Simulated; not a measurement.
Bands of GaNi

```
Ga Ni
1.0
     2.88600    0.00000    0.00000
     0.00000    2.88600    0.00000
     0.00000    0.00000    2.88600
Ga Ni
1 1
Direct
  0.00000 0.00000 0.00000
  0.50000 0.50000 0.50000
```

Atom numbers follow the list: Ga1, Ni2.

The geometry is COD entry 1523760, unchecked; take it as a test cell.

Level of theory: DFT, PBE, all-electron LAPW, scalar-relativistic.

The runs use a Γ-centred 14×14×14 k mesh, Fermi–Dirac smearing of 0.08 eV, basis error target 0.25 meV/atom, spin-polarised from start moments Ni2 1.5 μB (the moments died away, and the run ended non-magnetic).

Points in fractions of the reciprocal vectors of this cell: Γ (0, 0, 0), X (0, 0.5, 0), M (0.5, 0.5, 0), R (0.5, 0.5, 0.5). The path joins them by straight lines in the order Γ–X–M–Γ–R–X–R–M; legs that retrace an earlier one aren't tabulated. Energies are in eV from the Fermi level.

Q: Is there a gap?

A: none: bands cross the Fermi level, a metal.

Q: List the levels between -14 and 4 eV at the symmetry points.

A: 
Γ: -12.25, -2.93 (×2), -1.42 (×3)
X: -8.12, -7.11, -2.74, -2.27 (×2), -1.42, -0.64
M: -6.11, -3.34 (×2), -2.88, -1.83 (×2), -0.96, 1.46, 2.30
R: -4.29 (×3), -0.93 (×2), 0.52, 3.43 (×3)

Cost: the run behind this (2 atoms in its input) needed 55 s (wall time) on one thread (processor not recorded). Command: `dft run input.yaml --threads 1 --pin off --max-ram 3072MiB --backend cpu --events-out ev --progress --plain --runs-dir out`. The program was a development build.
